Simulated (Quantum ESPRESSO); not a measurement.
# LiO (Pm-3m) in Quantum ESPRESSO: reference runs

Reference runs on LiO: the cell as given and a disturbed copy.

Everything below comes from runs of Quantum ESPRESSO 7.5. Logs are shortened: lines on timing, memory, paths and dates and some standing lists are left out, and cuts for length are marked.

**1. The structure**

The structure is cubic, space group Pm-3m (No. 221). The conventional cell has a = 2.538 Å, b = 2.538 Å, c = 2.538 Å, α = 90.00°, β = 90.00°, γ = 90.00°. O (site symmetry m-3m) has 8 Li at 2.20 Å as nearest neighbours. Around Li (site symmetry m-3m) lie 8 O at 2.20 Å.

The cell comes from a database or a generator and needn't be the stable form of this composition.

**2. Single point, PBE**

File pw.in:

```
&CONTROL
  calculation = 'scf'
  prefix = 'pwscf'
  outdir = './tmp'
  pseudo_dir = './pseudo'
  tprnfor = .true.
  tstress = .true.
  disk_io = 'nowf'
/
&SYSTEM
  ibrav = 0
  nat = 2
  ntyp = 2
  ecutwfc = 55
  ecutrho = 440
  nbnd = 10
  occupations = 'smearing'
  smearing = 'fd'
  degauss = 0.00367493
/
&ELECTRONS
  conv_thr = 4d-10
  electron_maxstep = 120
  mixing_beta = 0.5
/
ATOMIC_SPECIES
O     15.9990 O.pbe-n-kjpaw_psl.0.1.UPF
Li     6.9400 li_pbe_v1.4.uspp.F.UPF
CELL_PARAMETERS angstrom
   2.5381210000    0.0000000000    0.0000000000
   0.0000000000    2.5381210000    0.0000000000
   0.0000000000    0.0000000000    2.5381210000
ATOMIC_POSITIONS crystal
O      0.0000000000    0.0000000000    0.0000000000
Li     0.5000000000    0.5000000000    0.5000000000
K_POINTS automatic
10 10 10 0 0 0
```

Potentials or basis: SSSP 1.3 efficiency PBE.

Run with:

```console
$ OMP_NUM_THREADS=1 pw.x -in pw.in > pw.out
```

pw.out:

```text
This program is part of the open-source Quantum ESPRESSO suite
     for quantum simulation of materials; please cite
         "P. Giannozzi et al., J. Phys.:Condens. Matter 21 395502 (2009);
         "P. Giannozzi et al., J. Phys.:Condens. Matter 29 465901 (2017);
         "P. Giannozzi et al., J. Chem. Phys. 152 154105 (2020);
     in publications or presentations arising from this work. More details at

     file O.pbe-n-kjpaw_psl.0.1.UPF: wavefunction(s)  2P renormalized
     Message from routine setup:
     using ibrav=0 with symmetry is DISCOURAGED, use correct ibrav instead

     G-vector sticks info
     --------------------
     sticks:   dense  smooth     PW     G-vecs:    dense   smooth      PW
     Sum         797     405    137                17077     6043    1189

     Using Slab Decomposition

     bravais-lattice index     =            0
     lattice parameter (alat)  =       4.7964  a.u.
     unit-cell volume          =     110.3401 (a.u.)^3
     number of atoms/cell      =            2
     number of atomic types    =            2
     number of electrons       =         9.00
     number of Kohn-Sham states=           10
     kinetic-energy cutoff     =      55.0000  Ry
     charge density cutoff     =     440.0000  Ry
     scf convergence threshold =      4.0E-10
     mixing beta               =       0.5000
     number of iterations used =            8  plain     mixing
     Exchange-correlation=  SLA  PW   PBX  PBC
                           (   1   4   3   4   0   0   0)

     celldm(1)=   4.796354  celldm(2)=   0.000000  celldm(3)=   0.000000
     celldm(4)=   0.000000  celldm(5)=   0.000000  celldm(6)=   0.000000

     crystal axes: (cart. coord. in units of alat)
               a(1) = (   1.000000   0.000000   0.000000 )
               a(2) = (   0.000000   1.000000   0.000000 )
               a(3) = (   0.000000   0.000000   1.000000 )

     reciprocal axes: (cart. coord. in units 2 pi/alat)
               b(1) = (  1.000000  0.000000  0.000000 )
               b(2) = (  0.000000  1.000000  0.000000 )
               b(3) = (  0.000000  0.000000  1.000000 )

     PseudoPot. # 1 for O  read from file:
     O.pbe-n-kjpaw_psl.0.1.UPF
     Pseudo is Projector augmented-wave + core cor, Zval =  6.0
     Generated using "atomic" code by A. Dal Corso  v.5.0.99 svn rev. 10869
     Shape of augmentation charge: BESSEL
     Using radial grid of 1095 points,  4 beta functions with:
                l(1) =   0
                l(2) =   0
                l(3) =   1
                l(4) =   1
     Q(r) pseudized with 0 coefficients

     PseudoPot. # 2 for Li read from file:
     li_pbe_v1.4.uspp.F.UPF
     Pseudo is Ultrasoft, Zval =  3.0
     Generated by new atomic code, or converted to UPF format
     Using radial grid of  751 points,  5 beta functions with:
                l(1) =   0
                l(2) =   0
                l(3) =   0
                l(4) =   1
                l(5) =   1
     Q(r) pseudized with 10 coefficients,  rinner =    1.150   1.150   1.150

     atomic species   valence    mass     pseudopotential
     O                 6.00    15.99900     O ( 1.00)
     Li                3.00     6.94000     Li( 1.00)

     48 Sym. Ops., with inversion, found

   Cartesian axes

     site n.     atom                  positions (alat units)
         1        O      tau(   1) = (   0.0000000   0.0000000   0.0000000  )
         2        Li     tau(   2) = (   0.5000000   0.5000000   0.5000000  )

     number of k points=    56  Fermi-Dirac smearing, width (Ry)=  0.0037
                       cart. coord. in units 2pi/alat
        k(    1) = (   0.0000000   0.0000000   0.0000000), wk =   0.0020000
        k(    2) = (   0.0000000   0.0000000   0.1000000), wk =   0.0120000
        k(    3) = (   0.0000000   0.0000000   0.2000000), wk =   0.0120000
        k(    4) = (   0.0000000   0.0000000   0.3000000), wk =   0.0120000
        k(    5) = (   0.0000000   0.0000000   0.4000000), wk =   0.0120000
        k(    6) = (   0.0000000   0.0000000  -0.5000000), wk =   0.0060000
[... 48 lines left out ...]
        k(   55) = (   0.4000000  -0.5000000  -0.5000000), wk =   0.0120000
        k(   56) = (  -0.5000000  -0.5000000  -0.5000000), wk =   0.0020000

     Dense  grid:    17077 G-vectors     FFT dimensions: (  36,  36,  36)

     Smooth grid:     6043 G-vectors     FFT dimensions: (  24,  24,  24)

     Check: negative core charge=   -0.000001

     Initial potential from superposition of free atoms

     starting charge       8.5493, renormalised to       9.0000
     Starting wfcs are    9 randomized atomic wfcs +    1 random wfcs

     Self-consistent Calculation

     iteration #  1     ecut=    55.00 Ry     beta= 0.50
     Davidson diagonalization with overlap
     ethr =  1.00E-02,  avg # of iterations =  4.5

     Threshold (ethr) on eigenvalues was too large:
     Diagonalizing with lowered threshold

     Davidson diagonalization with overlap
     ethr =  3.52E-04,  avg # of iterations =  1.7

     total energy              =     -56.13562813 Ry
     estimated scf accuracy    <       0.03366901 Ry

     iteration #  2     ecut=    55.00 Ry     beta= 0.50
     Davidson diagonalization with overlap
     ethr =  3.74E-04,  avg # of iterations =  1.0

     total energy              =     -56.13513253 Ry
     estimated scf accuracy    <       0.00446663 Ry

     iteration #  3     ecut=    55.00 Ry     beta= 0.50
     Davidson diagonalization with overlap
     ethr =  4.96E-05,  avg # of iterations =  1.8

     total energy              =     -56.13528213 Ry
     estimated scf accuracy    <       0.00053409 Ry

     iteration #  4     ecut=    55.00 Ry     beta= 0.50
     Davidson diagonalization with overlap
     ethr =  5.93E-06,  avg # of iterations =  2.4

     total energy              =     -56.13538373 Ry
     estimated scf accuracy    <       0.00000539 Ry

     iteration #  5     ecut=    55.00 Ry     beta= 0.50
     Davidson diagonalization with overlap
     ethr =  5.99E-08,  avg # of iterations =  3.3

     total energy              =     -56.13538812 Ry
     estimated scf accuracy    <       0.00000024 Ry

     iteration #  6     ecut=    55.00 Ry     beta= 0.50
     Davidson diagonalization with overlap
     ethr =  2.70E-09,  avg # of iterations =  2.8

     total energy              =     -56.13538823 Ry
     estimated scf accuracy    <          7.4E-09 Ry

     iteration #  7     ecut=    55.00 Ry     beta= 0.50
     Davidson diagonalization with overlap
     ethr =  8.22E-11,  avg # of iterations =  3.2

     total energy              =     -56.13538824 Ry
     estimated scf accuracy    <          2.2E-09 Ry

     iteration #  8     ecut=    55.00 Ry     beta= 0.50
     Davidson diagonalization with overlap
     ethr =  2.39E-11,  avg # of iterations =  1.7

     End of self-consistent calculation

          k = 0.0000 0.0000 0.0000 (   751 PWs)   bands (ev):

   -39.8347 -14.1266   3.2792   3.2792   3.2792  12.1120  20.6237  24.1412
    24.1412  24.1412

          k = 0.0000 0.0000 0.1000 (   751 PWs)   bands (ev):

   -39.8296 -14.0564   2.8029   3.3309   3.3309  12.3358  19.9031  20.8542
    24.0201  24.0201

          k = 0.0000 0.0000 0.2000 (   763 PWs)   bands (ev):

   -39.8163 -13.8649   1.6902   3.4691   3.4691  12.7379  18.9542  21.5445
    23.6759  23.6759

          k = 0.0000 0.0000 0.3000 (   759 PWs)   bands (ev):

   -39.7998 -13.6100   0.4856   3.6463   3.6463  12.9661  18.4022  22.6881
    23.2018  23.2018

          k = 0.0000 0.0000 0.4000 (   772 PWs)   bands (ev):

   -39.7864 -13.3864  -0.4051   3.7951   3.7951  12.9948  18.1948  22.7851
    22.7851  24.2530

          k = 0.0000 0.0000-0.5000 (   756 PWs)   bands (ev):

   -39.7813 -13.2962  -0.7319   3.8534   3.8534  12.9780  18.1527  22.6195
    22.6195  25.6786
[... 51 lines left out ...]
          k = 0.0000 0.3000 0.4000 (   758 PWs)   bands (ev):

   -39.7563 -12.7815  -0.0597   0.9862   4.0632  15.5510  16.9253  17.9876
    24.3830  25.2066

          k = 0.0000 0.3000-0.5000 (   762 PWs)   bands (ev):

   -39.7517 -12.6797  -0.3916   1.0430   4.1095  15.7015  16.6143  18.0790
    24.4984  24.8201

          k = 0.0000 0.4000 0.4000 (   758 PWs)   bands (ev):

   -39.7448 -12.5170   0.0744   0.0893   4.1697  16.0299  16.5928  17.5553
    24.1187  25.3081

          k = 0.0000 0.4000-0.5000 (   766 PWs)   bands (ev):

   -39.7404 -12.4097  -0.2521   0.1374   4.2110  15.7457  16.8640  17.5639
    23.5868  25.7685

          k = 0.0000-0.5000-0.5000 (   768 PWs)   bands (ev):

   -39.7360 -12.3000  -0.1972  -0.1972   4.2505  15.4169  17.4086  17.4086
    22.9664  26.5665

          k = 0.1000 0.1000 0.1000 (   766 PWs)   bands (ev):

   -39.8196 -13.9132   2.8642   2.9270   2.9270  12.8406  19.8193  19.8193
    23.6920  26.0814

          k = 0.1000 0.1000 0.2000 (   759 PWs)   bands (ev):

   -39.8067 -13.7162   1.7935   2.9983   3.0903  13.3394  18.8685  20.0173
    23.5000  25.8601

          k = 0.1000 0.1000 0.3000 (   756 PWs)   bands (ev):

   -39.7907 -13.4540   0.5889   3.1391   3.3011  13.6806  18.2159  20.1945
    23.3166  25.7003

          k = 0.1000 0.1000 0.4000 (   763 PWs)   bands (ev):

   -39.7777 -13.2237  -0.3036   3.2564   3.4797  13.7820  17.9164  20.2432
    23.1738  25.8049

          k = 0.1000 0.1000-0.5000 (   764 PWs)   bands (ev):

   -39.7727 -13.1307  -0.6314   3.3020   3.5500  13.7868  17.8396  20.2314
    23.1213  25.9510

          k = 0.1000 0.2000 0.2000 (   756 PWs)   bands (ev):
[... 24 lines left out ...]
          k = 0.1000 0.3000 0.4000 (   758 PWs)   bands (ev):

   -39.7523 -12.7062   0.0236   1.0681   3.6811  15.6059  16.6912  17.5866
    24.4388  25.5991

          k = 0.1000 0.3000-0.5000 (   772 PWs)   bands (ev):

   -39.7477 -12.6049  -0.3053   1.1280   3.7386  15.7230  16.3902  17.5875
    24.7580  25.1627

          k = 0.1000 0.4000 0.4000 (   757 PWs)   bands (ev):

   -39.7409 -12.4450   0.1785   0.1810   3.8159  15.7960  16.4022  17.1817
    24.3977  25.5545

          k = 0.1000 0.4000-0.5000 (   762 PWs)   bands (ev):

   -39.7365 -12.3391  -0.1489   0.2412   3.8688  15.4933  16.6117  17.1365
    24.0097  25.9806

          k = 0.1000-0.5000-0.5000 (   752 PWs)   bands (ev):

   -39.7322 -12.2313  -0.0872  -0.0872   3.9199  15.1615  16.9912  16.9912
    23.4924  26.7759

          k = 0.2000 0.2000 0.2000 (   754 PWs)   bands (ev):

   -39.7822 -13.3056   1.9166   2.1827   2.1827  14.5267  18.3217  18.3217
    23.3604  28.4266

          k = 0.2000 0.2000 0.3000 (   764 PWs)   bands (ev):

   -39.7674 -13.0299   0.8957   2.1358   2.4670  14.9810  17.5321  17.8740
    23.6160  27.3702

          k = 0.2000 0.2000 0.4000 (   763 PWs)   bands (ev):

   -39.7553 -12.7874   0.0175   2.2269   2.7134  15.1619  17.0448  17.4331
    24.1308  26.8021

          k = 0.2000 0.2000-0.5000 (   764 PWs)   bands (ev):

   -39.7507 -12.6893  -0.3075   2.2635   2.8118  15.1866  16.8938  17.2470
    24.4520  26.6381

          k = 0.2000 0.3000 0.3000 (   757 PWs)   bands (ev):

   -39.7532 -12.7485   1.0323   1.1934   2.5571  15.4124  16.8368  17.0305
    24.0179  27.1908

          k = 0.2000 0.3000 0.4000 (   757 PWs)   bands (ev):

   -39.7417 -12.5010   0.2487   1.2871   2.7584  15.5927  16.0945  16.6143
    24.7465  26.5586

          k = 0.2000 0.3000-0.5000 (   760 PWs)   bands (ev):

   -39.7373 -12.4009  -0.0695   1.3513   2.8427  15.6241  15.8117  16.4722
    25.3782  26.1018

          k = 0.2000 0.4000 0.4000 (   758 PWs)   bands (ev):

   -39.7306 -12.2490   0.4220   0.4752   2.9459  15.1985  15.8207  16.2047
    25.1892  26.2323

          k = 0.2000 0.4000-0.5000 (   756 PWs)   bands (ev):

   -39.7264 -12.1472   0.1354   0.5269   3.0245  14.8808  15.8568  16.0685
    25.1737  26.4876

          k = 0.2000-0.5000-0.5000 (   752 PWs)   bands (ev):

   -39.7222 -12.0446   0.2169   0.2169   3.1011  14.5475  15.9190  15.9190
    24.8499  27.2656

          k = 0.3000 0.3000 0.3000 (   750 PWs)   bands (ev):

   -39.7396 -12.4715   1.1170   1.5479   1.5479  15.4548  16.1064  16.1064
    24.4635  28.1123

          k = 0.3000 0.3000 0.4000 (   761 PWs)   bands (ev):

   -39.7285 -12.2285   0.5418   1.4403   1.8624  15.3212  15.3372  15.5838
    25.3364  27.6154

          k = 0.3000 0.3000-0.5000 (   764 PWs)   bands (ev):

   -39.7243 -12.1303   0.2444   1.4878   1.9903  15.0132  15.2605  15.4021
    26.1832  27.4741

          k = 0.3000 0.4000 0.4000 (   754 PWs)   bands (ev):

   -39.7179 -11.9898   0.7446   0.8750   1.9545  14.5215  14.9880  15.0024
    26.1128  27.3044

          k = 0.3000 0.4000-0.5000 (   748 PWs)   bands (ev):

   -39.7138 -11.8936   0.5205   0.9114   2.0589  14.1970  14.8195  14.8220
    26.6774  27.0965

          k = 0.3000-0.5000-0.5000 (   744 PWs)   bands (ev):

   -39.7098 -11.7983   0.6320   0.6320   2.1585  13.8733  14.6275  14.6275
    26.5228  27.7846

          k = 0.4000 0.4000 0.4000 (   753 PWs)   bands (ev):

   -39.7076 -11.7638   0.9899   1.2356   1.2356  14.0295  14.0295  14.2535
    26.9544  28.2581

          k = 0.4000 0.4000-0.5000 (   756 PWs)   bands (ev):

   -39.7037 -11.6730   0.8664   1.1921   1.3841  13.6557  13.8750  13.9407
    27.7071  28.1705

          k = 0.4000-0.5000-0.5000 (   740 PWs)   bands (ev):

   -39.6998 -11.5844   1.0085   1.0085   1.4343  13.3797  13.5959  13.5959
    27.9043  28.1546

          k =-0.5000-0.5000-0.5000 (   720 PWs)   bands (ev):

   -39.6960 -11.4987   1.1645   1.1645   1.1645  13.2013  13.2013  13.2013
    28.2869  28.4452

     the Fermi energy is     3.4657 ev

!    total energy              =     -56.13538824 Ry
     estimated scf accuracy    <          1.3E-11 Ry
     smearing contrib. (-TS)   =      -0.00105067 Ry
     internal energy E=F+TS    =     -56.13433756 Ry

     The total energy is F=E-TS. E is the sum of the following terms:
     one-electron contribution =     -12.87982462 Ry
     hartree contribution      =       9.68065651 Ry
     xc contribution           =     -10.75762465 Ry
     ewald contribution        =     -32.63897865 Ry
     one-center paw contrib.   =      -9.53856615 Ry

     convergence has been achieved in   8 iterations

     Forces acting on atoms (cartesian axes, Ry/au):

     atom    1 type  1   force =     0.00000000    0.00000000    0.00000000
     atom    2 type  2   force =     0.00000000    0.00000000    0.00000000

     Total force =     0.000000     Total SCF correction =     0.000000

     Computing stress (Cartesian axis) and pressure

          total   stress  (Ry/bohr**3)                   (kbar)     P=      -44.74
  -0.00030412   0.00000000   0.00000000          -44.74        0.00        0.00
   0.00000000  -0.00030412   0.00000000            0.00      -44.74        0.00
   0.00000000   0.00000000  -0.00030412            0.00        0.00      -44.74

=------------------------------------------------------------------------------=
   JOB DONE.
=------------------------------------------------------------------------------=
```

Run time: 4.9 s. Hardware: 1 thread of Arm Neoverse V2, shared host; peak memory 0.05 GiB.

What came out:

```yaml
Free_energy: -763.7609 eV
Pressure: -4.5 GPa
Band_gap_on_the_k_mesh: none (metal or under the smearing width)
```

Levels at points of the mesh, in eV from the Fermi level:
```tsv
k point	band 1	band 2	band 3	band 4	band 5	band 6	band 7	band 8	band 9
(0.00, 0.00, 0.00)	-43.30	-17.59	-0.19	-0.19	-0.19	8.65	17.16	20.68	20.68
(0.00, 0.00, -0.50)	-43.25	-16.76	-4.20	0.39	0.39	9.51	14.69	19.15	19.15
(0.00, -0.50, -0.50)	-43.20	-15.77	-3.66	-3.66	0.78	11.95	13.94	13.94	19.50
(-0.50, -0.50, -0.50)	-43.16	-14.96	-2.30	-2.30	-2.30	9.74	9.74	9.74	24.82
```

Caveat: an odd number of electrons without spin polarisation forces a metal; a magnetic or distorted state may lie lower.

**3. Single point, PBE (atoms moved at random, drawn with an rms of 0.05 Å)**

pw.in, as its differences from that of step 2:

```diff
@@ -33,4 +33,4 @@
 ATOMIC_POSITIONS crystal
-O      0.0000000000    0.0000000000    0.0000000000
-Li     0.5000000000    0.5000000000    0.5000000000
+O     -0.0054830000    0.0090780000   -0.0002920000
+Li     0.4806940000    0.4933580000    0.5023150000
 K_POINTS automatic
```

Potentials or basis: SSSP 1.3 efficiency PBE.

Run with:

```console
$ OMP_NUM_THREADS=1 pw.x -in pw.in > pw.out
```

Run time: 35 s. Hardware: 1 thread of Arm Neoverse V2, shared host; peak memory 0.1 GiB.

The run converged. Its results:

| Quantity | Value |
| --- | --- |
| Free energy | -763.7592 eV |
| Pressure | -4.4 GPa |
| Largest force | 0.062 eV/Å |
| Band gap on the k mesh | none (metal or under the smearing width) |

Forces in eV/Å, atoms in the order of the input:
```
O   -0.041 -0.046  0.008
Li   0.041  0.046 -0.008
```

Stress tensor (GPa, compression positive):
```
-4.40  0.10 -0.02
 0.10 -4.42 -0.02
-0.02 -0.02 -4.34
```

Levels at points of the mesh, in eV from the Fermi level:
| k point | band 2 | band 3 | band 4 | band 5 | band 6 | band 7 |
| --- | --- | --- | --- | --- | --- | --- |
| (0.00, 0.00, 0.00) | -17.59 | -0.19 | -0.19 | -0.18 | 8.64 | 17.13 |
| (0.00, 0.00, -0.50) | -16.76 | -4.20 | 0.39 | 0.39 | 9.52 | 14.66 |
| (0.00, -0.50, -0.50) | -15.77 | -3.66 | -3.66 | 0.78 | 11.90 | 13.95 |
| (-0.50, -0.50, -0.50) | -14.96 | -2.30 | -2.30 | -2.30 | 9.74 | 9.75 |
| (-0.50, 0.00, 0.00) | -16.76 | -4.20 | 0.39 | 0.39 | 9.52 | 14.68 |
| (0.00, -0.50, 0.00) | -16.76 | -4.20 | 0.39 | 0.39 | 9.52 | 14.68 |
| (-0.50, 0.00, 0.50) | -15.77 | -3.66 | -3.66 | 0.78 | 11.91 | 13.95 |
| (-0.50, 0.50, 0.00) | -15.77 | -3.66 | -3.66 | 0.78 | 11.86 | 13.95 |

Caveat: an odd number of electrons without spin polarisation forces a metal; a magnetic or distorted state may lie lower.
